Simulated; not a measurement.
NF3 on a (001) slab of WS₂ (R3m (No. 160)), 3 planes, outer planes S (top) and S (bottom), 1 a cell of 34.5 Å², relaxed and still whole (its atoms last):

```xyz
16
Lattice="6.3144 0.0000 0.0000 -3.1572 5.4684 0.0000 0.0000 0.0000 21.6538" Properties=species:S:1:pos:R:3 pbc="T T T"
S     3.1572    1.8228    8.0000
S     1.5786    4.5570    8.0000
S     0.0000    1.8228    8.0000
S    -1.5786    4.5570    8.0000
W     1.5787    0.9107    9.5766
W    -0.0005    3.6460    9.5765
W     4.7358    0.9114    9.5783
W     3.1578    3.6459    9.5766
S     3.1557    1.8237   11.1531
S     1.5787    4.5550   11.1527
S     0.0018    1.8238   11.1526
S    -1.5786    4.5570   11.1558
F     5.9061    0.2791   14.6238
N     4.7755    0.8977   14.0773
F     3.7367    0.2396   14.7450
F     4.7887    2.1400   14.7205
```

All numbers below come from DFT PBE+D3(BJ), scalar-relativistic, plane waves, PAW. Settings: cutoff 420 eV, Γ-centred mesh 3×3×1 on the computed 16-atom cell, Gaussian smearing of 0.05 eV; no spin polarisation. The cell repeats along c with a dipole correction in the vacuum.

It binds with 0.16 eV a molecule against the clean slab and the free molecule (no zero-point or thermal terms); its shortest contact is N–S 3.43 Å. Take first-order desorption with no barrier to adsorption, no reaction on the face and an assumed prefactor of 10^13 s⁻¹.

(1) How long does a molecule stay at 573 K?

(2) Where does its peak lie in a desorption experiment heated at 5 K/s?

(3) Is this physisorption or chemisorption?

Results:

(1) τ = ν⁻¹·exp(E/k_BT) with k_BT = 0.0494 eV: E/k_BT = 3.2, so τ ≈ 3×10^-12 s. At about one hit a site a second (10⁻⁶ mbar) the coverage is near τ × 1 s⁻¹, so a layer needs more than atmospheric pressure.

(2) The peak obeys E/(k_B·T_p²) = (ν/β)·exp(−E/k_BT_p). Solving gives T_p ≈ 64 K (E/k_BT_p = 29.1). An error of 0.1 eV in E moves it by about 40 K, and larger molecules have larger prefactors, which lowers it.

(3) The tightest contact, N–W 4.50 Å, is 1.93 times the sum of covalent radii, and deformation and lateral interaction add up to -0.01 eV; under 0.01 e cross the plane between them. This is physisorption.

The reference crystal is a form of WS2, which isn't its usual structure.

Wall-clock times, where recorded: PBE+D3(BJ) single point (3 runs, 4 to 16 atoms), 0.95 to 4.2 s each on 4 threads; PBE+D3(BJ) cell relaxation (3 atoms), 29 s on one thread; PBE+D3(BJ) relaxation (4 runs, 4 to 16 atoms), 12 s to 2.1 min each on 2 to 4 threads. They ran on various AMD EPYC, Arm Neoverse and Intel Xeon processors. Launch command of the longest: `dft run input.yaml --threads 4 --pin off --max-ram 10240MiB --backend cpu --events-out ev --progress --plain --runs-dir out`. This isn't a like-for-like benchmark. The hosts were shared, so the times are rough. The program was a development build.
